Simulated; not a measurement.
**Relaxation of AlSi31**

Theory: DFT LDA, scalar-relativistic, plane waves, PAW. Run with 420 eV cutoff, 3×3×3 k-mesh, Gaussian smearing of 0.02 eV, no spin polarisation.

What was changed: Al on a Si site (Wyckoff letter a), charge -1, atoms relaxed at the host's cell.

In a supercell of 32 atoms the defect feels its periodic images.

Spin polarisation was left out.

Command:

```bash
dft run input.yaml --threads 4 --pin off --max-ram 8192MiB --backend cpu --events-out ev --progress --plain --runs-dir out
```

Input:

```yaml
crystal:
  lattice:
    - [-5.401942276, -5.401942276, 5.401942276]
    - [5.401942276, -5.401942276, -5.401942276]
    - [5.401942276, 5.401942276, 5.401942276]
  atoms:
    - { symbol: Al, position: [0.2548078987, 0.7550145686, 0.7547984546] }
    - { symbol: Si, position: [-0.0017944054, 0.7508517531, 0.0004541887] }
    - { symbol: Si, position: [0.5004186012, 0.4987206359, 0.7504753415] }
    - { symbol: Si, position: [0.2502146494, 0.498655848, 0.0004764336] }
    - { symbol: Si, position: [8.65515e-05, 0.5004704161, 0.2483507035] }
    - { symbol: Si, position: [0.7507982171, 0.7511587686, 0.2508807149] }
    - { symbol: Si, position: [0.5004364445, 0.7508745232, 0.4983760522] }
    - { symbol: Si, position: [-0.0017927535, 0.0007174372, 0.7504394267] }
    - { symbol: Si, position: [0.7505289414, 0.2510392966, 0.7506394025] }
    - { symbol: Si, position: [0.5024182766, 0.2531909374, 0.0025074456] }
    - { symbol: Si, position: [0.2503381393, 0.2508982374, 0.2504341587] }
    - { symbol: Si, position: [0.0002045427, 0.2487883808, 0.5002792673] }
    - { symbol: Si, position: [0.7478892459, 0.5003485207, 0.5000576331] }
    - { symbol: Si, position: [0.7521105732, 0.0025216852, 0.002203141] }
    - { symbol: Si, position: [0.5022072163, 0.0025887819, 0.2526117871] }
    - { symbol: Si, position: [0.2502228962, 0.0007784023, 0.4982807565] }
    - { symbol: Si, position: [0.2490768474, 0.7509152106, 0.4923283445] }
    - { symbol: Si, position: [-0.0105604479, 0.7463444485, 0.7446967188] }
    - { symbol: Si, position: [0.4984037575, 0.5003457004, 0.4999727408] }
    - { symbol: Si, position: [0.2517712718, 0.4960877709, 0.751563317] }
    - { symbol: Si, position: [-0.0001295042, 0.5004620185, -0.0011602978] }
    - { symbol: Si, position: [0.7488729822, 0.7507056202, 0.0010459426] }
    - { symbol: Si, position: [0.500887142, 0.7505458503, 0.2489502295] }
    - { symbol: Si, position: [-3.98726e-05, -0.0006685594, 0.5001603278] }
    - { symbol: Si, position: [0.7514390599, 0.2519225388, 0.5021909187] }
    - { symbol: Si, position: [0.5007703957, 0.2493303494, 0.7502024545] }
    - { symbol: Si, position: [0.2501659564, 0.2493647811, 0.0008575155] }
    - { symbol: Si, position: [0.0019177063, 0.2518003075, 0.2514393325] }
    - { symbol: Si, position: [0.7515853243, 0.5028032692, 0.2517257469] }
    - { symbol: Si, position: [0.7489723092, 0.001470739, 0.750420469] }
    - { symbol: Si, position: [0.5089138068, 0.0137793235, 0.0130544298] }
    - { symbol: Si, position: [0.2502439557, 0.0014307639, 0.2490522523] }
  host:
    lattice:
      - [0.0, 2.700971138, 2.700971138]
      - [2.700971138, 0.0, 2.700971138]
      - [2.700971138, 2.700971138, 0.0]
    atoms:
      - { symbol: Si, position: [0.75, 0.75, 0.75] }
      - { symbol: Si, position: [0.5, 0.5, 0.5] }
total_charge: -1
basis:
  ecutwfc: 420
  xc_grid: 2
kpoints:
  mp_grid: { grid: [3, 3, 3], shift: [0.0, 0.0, 0.0] }
hamiltonian:
  xc: lda
scf:
  occupations: { method: gaussian, width: 0.02 }
output:
  forces: true
  stress: false
  eigenvalues: true
  charged_corrections:
    defect_position: [0.25, 0.75, 0.75]
    epsilon: [[13.2637, 0.0, 0.0], [0.0, 13.2637, 0.0], [0.0, 0.0, 13.2637]]
  write_density: true
  write_potential: true
  elf: true
  volumetric_format: npy
relax:
  adjacent_minimum: "off"
  f_tol: 0.025
  max_steps: 45
```

F is the free energy.

Steps:

```tsv
step	F − F(1) (eV)	largest force component (eV/Å)
1	0.0000	0.565
2	-0.0402	0.158
3	-0.0438	0.002
4	-0.0438	0.002
```

Relaxed structure:

```cif
data_structure
_symmetry_space_group_name_H-M 'P 1'
_symmetry_Int_Tables_number 1
_cell_length_a 9.3564
_cell_length_b 9.3564
_cell_length_c 9.3564
_cell_angle_alpha 109.471
_cell_angle_beta 109.471
_cell_angle_gamma 109.471
_cell_volume 630.54
loop_
_atom_site_label
_atom_site_type_symbol
_atom_site_fract_x
_atom_site_fract_y
_atom_site_fract_z
_atom_site_occupancy
Al1 Al 0.25046 0.75114 0.75065 1
Si1 Si 0.99772 0.75104 0.00006 1
Si2 Si 0.49988 0.49840 0.75055 1
Si3 Si 0.25031 0.49838 0.00004 1
Si4 Si 0.00083 0.50150 0.24846 1
Si5 Si 0.75041 0.75110 0.25060 1
Si6 Si 0.49991 0.75105 0.49793 1
Si7 Si 0.99771 0.00050 0.75056 1
Si8 Si 0.75040 0.25108 0.75060 1
Si9 Si 0.50294 0.25323 0.00313 1
Si10 Si 0.25037 0.25107 0.25057 1
Si11 Si 0.00083 0.24894 0.50103 1
Si12 Si 0.74818 0.50142 0.50095 1
Si13 Si 0.75246 0.00363 0.00315 1
Si14 Si 0.50293 0.00360 0.25272 1
Si15 Si 0.25033 0.00052 0.49790 1
Si16 Si 0.25038 0.75103 0.49472 1
Si17 Si 0.99449 0.75096 0.75050 1
Si18 Si 0.49858 0.50043 0.49994 1
Si19 Si 0.25037 0.49522 0.75055 1
Si20 Si 0.99975 0.50045 0.99881 1
Si21 Si 0.74916 0.75104 0.00118 1
Si22 Si 0.50097 0.75098 0.24933 1
Si23 Si 0.99976 0.99930 0.49999 1
Si24 Si 0.75151 0.25217 0.50236 1
Si25 Si 0.50097 0.24981 0.75049 1
Si26 Si 0.25031 0.24983 0.00116 1
Si27 Si 0.00215 0.25218 0.25170 1
Si28 Si 0.75152 0.50287 0.25170 1
Si29 Si 0.74918 0.00169 0.75056 1
Si30 Si 0.50627 0.00702 0.00652 1
Si31 Si 0.25033 0.00167 0.24936 1
```

The run converged. It took 2.8 min on 4 threads of Intel(R) Xeon(R) Processor @ 2.10GHz (Emerald Rapids), on a shared host, peak memory 1.8 GiB.